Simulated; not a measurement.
Bands of GaIr

```
Ga Ir
1.0
     3.02850    0.00000    0.00000
     0.00000    3.02850    0.00000
     0.00000    0.00000    3.02850
Ga Ir
1 1
Direct
  0.00000 0.00000 0.00000
  0.50000 0.50000 0.50000
```

Atoms are numbered in the order listed.

Structure from Materials Project entry mp-11388 (possibly hypothetical), not relaxed further.

No spin–orbit coupling, which matters for the heavy atoms here.

Method: DFT, PBEsol, all-electron LAPW, scalar-relativistic.

Sampling and basis: a Γ-centred 12×12×12 k mesh, Fermi–Dirac smearing of 0.08 eV, basis error target 1 meV/atom, no spin polarisation.

Points in fractions of the reciprocal vectors of this cell: Γ (0, 0, 0), X (0, 0.5, 0), M (0.5, 0.5, 0), R (0.5, 0.5, 0.5). The path joins them by straight lines in the order Γ–X–M–Γ–R–X–R–M; legs that retrace an earlier one aren't tabulated. Energies are in eV from the Fermi level.

(1) Is there a gap?

(2) List the levels between -5 and 5 eV at the symmetry points.

## Answers

(1) none: bands cross the Fermi level, a metal.

(2) 
Γ: -1.43 (×3), 3.77 (×3)
X: -4.77, -3.58 (×2), -1.38, 0.24
M: -4.85, -3.40 (×2), -2.59 (×2), -0.18, 2.79, 3.43
R: -1.73, -0.08 (×2), 3.44 (×3)

The run behind this (2 atoms in its input) took 44 s of wall time on one thread of Arm Neoverse V1. The command was `dft run input.yaml --threads 1 --pin off --max-ram 2048MiB --backend cpu --events-out ev --progress --plain --runs-dir out`. The host was shared, so the time is rough. The program was a development build.
